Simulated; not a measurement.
## CaO: Fe on a Ca site

Computed with DFT PBE, scalar-relativistic, plane waves, PAW. Run with 420 eV cutoff, 2×2×2 k-mesh, shifted by half a step, Gaussian smearing of 0.01 eV, collinear spin.

Host crystal, relaxed:

```yaml
crystal:
  lattice:
    - [0.00000, 2.41539, 2.41539]
    - [2.41539, 0.00000, 2.41539]
    - [2.41539, 2.41539, 0.00000]
  atoms:
    - { symbol: Ca, position: [0.00000, 0.00000, 0.00000] }
    - { symbol: O, position: [0.50000, 0.50000, 0.50000] }
```

Supercell of 32 atoms, rows in host cell vectors: 1 -3 1; -3 1 1; 1 1 -3. Atoms relax at the host's cell, keeping the symmetry that the supercell leaves at the site. The cell is small, so energies carry finite-size errors of tenths of an eV. The host's Kohn–Sham gap is 3.66 eV. Atoms are taken from and returned to the elements' standard states. Charged cells are corrected for image charges with the computed static dielectric tensor (mean 16.7) and aligned with the host's potential at far atoms (alignment terms reach 0.15 eV; the program doubts the alignment in some charges, where it is up to 0.15 eV). No band-filling term is added, and the Fermi level counts from the host's valence band top.

Defect: Fe on a Ca site set at (0.000, 0.000, 0.000) of the host cell. Before relaxation its nearest neighbours are 6 O at 2.42 Å.

| charge | E_f at the valence band top (eV) | over the neutral state (eV) | moment (μB) | largest move (Å) | atoms near the site |
| --- | --- | --- | --- | --- | --- |
| +1 | 3.17 | -1.88 | 5.00 | 0.20 | 6 O at 2.22 Å |
| 0 | 5.05 | 0.00 | 4.00 | 0.07 | 6 O at 2.35 Å |
| -1 | 8.04 | 2.99 | 3.00 | 0.04 | 6 O at 2.45 Å |

Among the charges computed the stable one is +1 at the valence band top, changing to 0 at 1.88 eV, changing to -1 at 2.99 eV. In charge 0, -1 the cell has partly filled bands: a level of the defect may be part filled, the carrier may sit in the host's bands, or levels may cross between the k points, so transitions that involve it are doubtful.

Cost: 7 of the runs behind this took 3.3 to 39 s of wall time each (median 27 s), on 1 to 4 threads of Arm Neoverse V2 or Intel Xeon Platinum 8488C (Sapphire Rapids), where recorded. Of these: PBE single point, 3.3 s on 4 threads; PBE relaxation (3 runs), 27 to 32 s each on 4 threads. This isn't a like-for-like benchmark. Some machines were shared, and the program was a development build.
